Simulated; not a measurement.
## CaF2 (Fluorite) under changes of volume

One of the cells (13.579 Å³/atom); the others are scaled copies at fixed shape and fractional positions:

```
CELL_PARAMETERS angstrom
0.00000 2.73100 2.73100
2.73100 0.00000 2.73100
2.73100 2.73100 0.00000
ATOMIC_POSITIONS crystal
Ca 0.00000 0.00000 0.00000
F 0.75000 0.75000 0.75000
F 0.25000 0.25000 0.25000
```

* Program: an electronic-structure code
* Functional: r2SCAN
* Potentials or basis: all-electron LAPW, scalar-relativistic
* Cutoff: 240 eV (chosen from the basis error)
* Basis error allowed: 0.002 eV/atom
* k mesh: 8 × 8 × 8
* Occupations: fermi-dirac, width 0.05 eV
* Spin: no spin polarisation

```tsv
volume (Å³/atom)	energy over the lowest point (meV/atom)	pressure (GPa)	gap on the mesh (eV)
12.764	9.14	4.9	8.33
13.036	2.78	2.7	8.20
13.308	0.00	0.7	8.08
13.579	0.42	-1.1	7.95
13.851	?	?	?
14.122	9.53	-4.1	7.72
14.394	17.65	-5.4	7.62
```

Problem. What does the run at 13.851 Å³/atom give?

Solution. Energy over the lowest point 3.69 meV/atom; pressure -2.7 GPa; gap on the mesh 7.84 eV.

Worked out: A Birch-Murnaghan fit of order 3 (a polynomial in V^(-2/3)) to the other rows has its minimum at 13.40 Å³/atom with B0 = V·E''(V) = 89 GPa and B' = 4.6. It gives 3.71 meV/atom at 13.851 Å³/atom, against the run's 3.69, and -dE/dV = -2.7 GPa, against -2.7. A straight line through the other rows of the gap, of slope -5.94 eV per unit of ln V, gives 7.84 eV, against the run's 7.84.

Energies are extrapolated to zero smearing.

A mesh can miss the band edges.

Run times: 7 timed runs behind this (r2SCAN single point; inputs of 3 atoms) took 4.5 to 7 s of wall time each (median 5.4 s), on 2 threads of AMD EPYC 7R43 (Zen 3). Launch command: `dft run input.yaml --threads 2 --pin off --max-ram 6144MiB --backend cpu --events-out ev --progress --plain --runs-dir out`. The hosts were shared, and the program was a development build.
